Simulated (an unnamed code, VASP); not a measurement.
## One calculation of HBr, two programs

```
H Br
1.0
     3.25392   -2.70443    0.00000
     3.25392    2.70443    0.00000
     0.00000    0.00000    5.45231
H Br
2 2
Direct
  0.94407 0.05593 0.68171
  0.05593 0.94407 0.18171
  0.75137 0.24863 0.49729
  0.24863 0.75137 0.99729
```

The cell comes from a database or a generator and needn't be the stable form of this composition.

Alike in both runs: task single point; functional PBE; k mesh 4 × 4 × 4; occupations gaussian, width 0.1 eV; no spin polarisation.

|  | VASP | unnamed code |
| --- | --- | --- |
| version | VASP 6.6.1 | unnamed code |
| potentials or method | VASP PAW PBE potentials, release 64 (H, Br) | scalar-relativistic, plane waves, PAW |
| plane-wave cutoff (eV) | 520 | 420 |
| valence electrons in the cell | 16 | 16 |

VASP gave:

| Quantity | Value |
| --- | --- |
| gap on the k mesh at the Fermi level (eV) | 4.73 |
| least direct gap on the mesh (eV) | 4.73 |
| pressure (GPa) | 1.0 |
| largest component of the traceless stress (GPa) | 0.31 |
| rms of the force components (eV/Å) | 0.166 |

Task: Which values does the unnamed code return?

Result: gap on the k mesh at the Fermi level (eV): 4.73; least direct gap on the mesh (eV): 4.73; pressure (GPa): 1.0; largest component of the traceless stress (GPa): 0.29; rms of the force components (eV/Å): 0.159.

Atom by atom the forces differ by 0.007 eV/Å (rms over components).

As with any semilocal functional, this PBE gap is likely too small.
